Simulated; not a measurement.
MgTe: the effect of functional

The system is MgTe.

```xyz
2
Lattice="0.0000 3.1660 3.1660 3.1660 0.0000 3.1660 3.1660 3.1660 0.0000" Properties=species:S:1:pos:R:3 pbc="T T T"
Te    1.5830    1.5830    1.5830
Mg    0.0000    0.0000    0.0000
```

The cell comes from a database or a generator and needn't be the stable form of this composition.

The cell isn't the ideal one: volume scaled by 0.94.

Alike in all runs:

* Program: an electronic-structure code
* Task: single point
* Potentials or basis: all-electron LAPW, scalar-relativistic
* Basis error allowed: 0.001 eV/atom
* k mesh: 7 × 7 × 7
* Occupations: fermi-dirac, width 0.05 eV
* Spin: no spin polarisation

| functional | cutoff | gap on the mesh (eV) | pressure (GPa) |
| --- | --- | --- | --- |
| LDA | 211 eV (chosen from the basis error) | ? | ? |
| PBEsol | 210 eV (chosen from the basis error) | 2.57 | 2.0 |
| r2SCAN | 210 eV (chosen from the basis error) | 3.27 | 2.7 |

Q: What does the run with functional LDA give?

A: gap on the mesh 2.46 eV; pressure 0.7 GPa.

Caveats: spin-orbit coupling is left out, which moves the levels of the heavy elements; an odd mesh through Γ misses points on the zone boundary, where band edges often lie.

Runs at the PBE level aren't shown here.

Wall-clock times with 2 atoms in the input: PBEsol single point, 17 s; r2SCAN single point, 21 s; LDA single point, 21 s. They ran on one thread of Intel Xeon at 2.5 GHz (Skylake/Cascade Lake). This isn't a like-for-like benchmark. The hosts were shared, and the program was a development build.
